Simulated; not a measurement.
Magnetic states of NaMnF₄

```xyz
12
Lattice="5.7360 0.0000 0.0000 0.0000 4.8920 0.0000 -1.7829 0.0000 5.4645" Properties=species:S:1:pos:R:3 pbc="T T T"
Na    2.8680    2.4460    0.0000
Na    1.9765    0.0000    2.7322
Mn   -0.8915    2.4460    2.7322
Mn    0.0000    0.0000    0.0000
F     3.8365    3.7341    3.6366
F    -0.7749    1.2881    4.5601
F     0.1166    1.1579    1.8279
F     4.7279    3.6039    0.9044
F     0.6411    3.1940    3.3339
F     2.4206    0.7480    4.8629
F     3.3120    1.6980    2.1306
F     1.5325    4.1440    0.6016
```

Method: r2SCAN, PAW datasets, plane waves to 500 eV, 4×5×4 Γ-centred mesh, fermi-dirac occupations of width 0.050 eV. The atoms are fixed and numbered as listed; spin is collinear, without spin-orbit coupling.

Different starts of the self-consistent cycle ended in different solutions. Their moments in μB:

```csv
state,Mn3,Mn4,other atoms together,size of the net moment a cell
A,0.00,0.00,0.00,0.00
B,3.21,3.21,0.34,8.00
C,3.18,-3.18,0.00,0.00
```

Site moments are taken in small spheres that don't touch (radius about 0.4 of the atom's shortest bond), so those of the magnetic atoms read low, and they needn't add up to the net moment. State A was run without spin polarisation.

**Question.** Which state has the lowest energy at zero smearing, and how far up are the others?

**Answer.** State B (parallel moments) is lowest; C (antiparallel, compensated) lies 1.4 meV above it, A (without moments) lies 540 meV above it, all counted an atom of the cell.

**Question.** Which states have a gap on the mesh, and what pressure does each exert on this cell?

**Answer.** A: a narrow gap at most, -4.1 GPa; B: gap 1.66 eV, 1.3 GPa; C: gap 2.03 eV, 1.1 GPa (positive in compression). Moments take up room: without them the pressure is lower, so that state wants a smaller cell.

**Question.** Compare the parallel order B with the antiparallel order C.

**Answer.** Between B and C the moments keep their size (3.21 against 3.18 μB in the mean), so the difference mostly measures the exchange between the flipped sites: the parallel order gains 9 meV for each Mn atom. The nearest flipped pair stands 3.77 Å apart. Flipped pairs are linked through F; the widest Mn–F–Mn angle among the nearer links is 138°, at 3.77 Å between the metal atoms.

**Question.** What does magnetism gain here?

**Answer.** 540 meV an atom of the cell, or 3242 meV for each Mn atom, against state A, which has none. A run without spin would miss this and give wrong energies and forces. That state isn't the paramagnet, which keeps its moments, so this is no ordering energy.

The cell is that of a Crystallography Open Database entry, unchanged.

Caveats: only orders that fit this cell and collinear spins were tried, so the true order may need a larger cell or canted moments; atoms and cell are not relaxed, and each state would relax in its own way; semilocal functionals without U often misplace the states of 3d oxides, halides and chalcogenides; the k mesh is coarse, so differences of a few meV are uncertain where a state is a metal; one start a pattern, so a lower state of the same pattern may exist.
